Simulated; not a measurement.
**Kick test of a cell of TiAl₂**

It was relaxed at this level from a cell as deposited in COD.

Method: DFT PBE, scalar-relativistic, plane waves, PAW. Settings: cutoff 420 eV, Γ-centred mesh 10×10×10 on the computed 6-atom cell, Gaussian smearing of 0.10 eV; no spin polarisation.

The cell below (6 atoms, space group Cmmm (No. 65)) is relaxed within its symmetry.

```xyz
6
Lattice="1.9663 -6.0751 0.0000 1.9663 6.0751 0.0000 0.0000 0.0000 4.0085" Properties=species:S:1:pos:R:3 pbc="T T T"
Ti    1.9663   -1.8960    0.0000
Ti    1.9663    1.8960    0.0000
Al    0.0000    0.0000    0.0000
Al    1.9663   -3.9742    2.0042
Al    1.9663    3.9742    2.0042
Al    1.9663    0.0000    2.0042
```

For the test a repeat of it with 12 atoms (edges 4.01, 6.39, 7.87 Å) was strained at random (σ = 1.5 % a component), the atoms were moved at random (σ = 0.05 Å), and all was relaxed again on a coarse 6×4×4 mesh (in the run’s order of axes) with 0.20 eV smearing, with no symmetry imposed.

Question: Is the structure stable against such a distortion?

Answer: It returns, within 1 meV/atom of the unmoved cell on that mesh and with the same symmetry when read at 0.1 Å. So it is stable against the distortions that fit this cell and that this random move excites. Modes that don't fit the cell aren't tested.

Wall time of the runs, where recorded: PBE single point (12 atoms), 21 s; PBE cell relaxation (2 runs, 6 to 12 atoms), 2 to 4.3 min each. They ran on one thread of Arm Neoverse V1. The times give a sense of scale, and aren't a controlled comparison. The hosts were shared, so the times are rough. The program was a development build.
